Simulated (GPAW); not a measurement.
Runs of GPAW 26.7.0 on GeSe. Symmetry: Pnma, No. 62, orthorhombic system. The conventional cell has a = 10.790 Å, b = 3.820 Å, c = 4.380 Å, α = 90.00°, β = 90.00°, γ = 90.00°. Se (site symmetry m) is surrounded by 3 Ge at 2.54 to 2.58 Å. Ge (site symmetry m) is surrounded by 3 Se at 2.54 to 2.58 Å. 

```csv
task,level,potentials or basis,spin,cell,k mesh,cutoff (eV),maxiter,band path,band points,spin axis theta (degrees),spin axis phi (degrees),other keys,mesh quality,gap on the mesh (eV),pressure (GPa),largest force (eV/Å)
band structure,PBEint,"PAW data sets generated in the run's folder for this functional, pw","SOC, no magnetisation",as given,2 × 4 × 4,600,150,"GXSYGZURTZ,YT,UX,SR",60,0,0,-,coarse,0.65,0.5,0.21
single point,PBE,"GPAW PAW data sets (gpaw-data 1.2.1), pw",off,as given,2 × 4 × 4,1200,80,-,-,-,-,"several, not listed",coarse,0.72,3.1,0.25
band structure,PBEsol,"PAW data sets generated in the run's folder for this functional, pw","SOC, no magnetisation",as given,2 × 4 × 4,600,150,"GXSYGZURTZ,YT,UX,SR",100,0,0,-,coarse,(b),-0.2,0.21
relaxation of cell and atoms,WC,"PAW data sets generated in the run's folder for this functional, pw",off,relaxed,2 × 4 × 4,600,150,-,-,-,-,-,coarse,0.83,0.0,0.01
single point,PBE,"GPAW PAW data sets (gpaw-data 1.2.1), pw",off,as given,2 × 4 × 4,700,75,-,-,-,-,"several, not listed",coarse,0.72,3.1,0.25
single point,PBE,"GPAW PAW data sets (gpaw-data 1.2.1), pw",off,as given,4 × 9 × 8,600,50,-,-,-,-,"several, not listed",not flagged,0.69,3.1,(a)
```

Alike in all rows: smearing fermi-dirac 0.05 eV.

Task: Fill in the values left out.

Result: (a) 0.26; (b) 0.64.

Caveats: spin-orbit coupling was added after a scalar SCF, so levels and gaps hold it while energy, forces, pressure and moments don't (some runs); this program's spin-orbit splittings come out too wide for heavy elements (some runs); the mesh misses the band edges, which the band path finds closer together (some runs); the real-space grid changes only in steps as the cell moves (some runs); an odd mesh through Γ misses points on the zone boundary, where band edges often lie (some runs).

A k mesh can miss the band edges, and rows without SOC leave out spin-orbit coupling on Ge, Se.

Wall time of the runs with 8 atoms in the input: PBE single point (3 runs), 40 s to 4.2 min each; PBEsol band structure, 2.8 min; PBEint band structure, 3.7 min; WC cell relaxation, 16 min. They ran on one thread of AMD EPYC 9R45 (Zen 5) or Intel Xeon 6975P-C (Granite Rapids). Each time covers all that its run computed. The hosts were shared with other jobs.
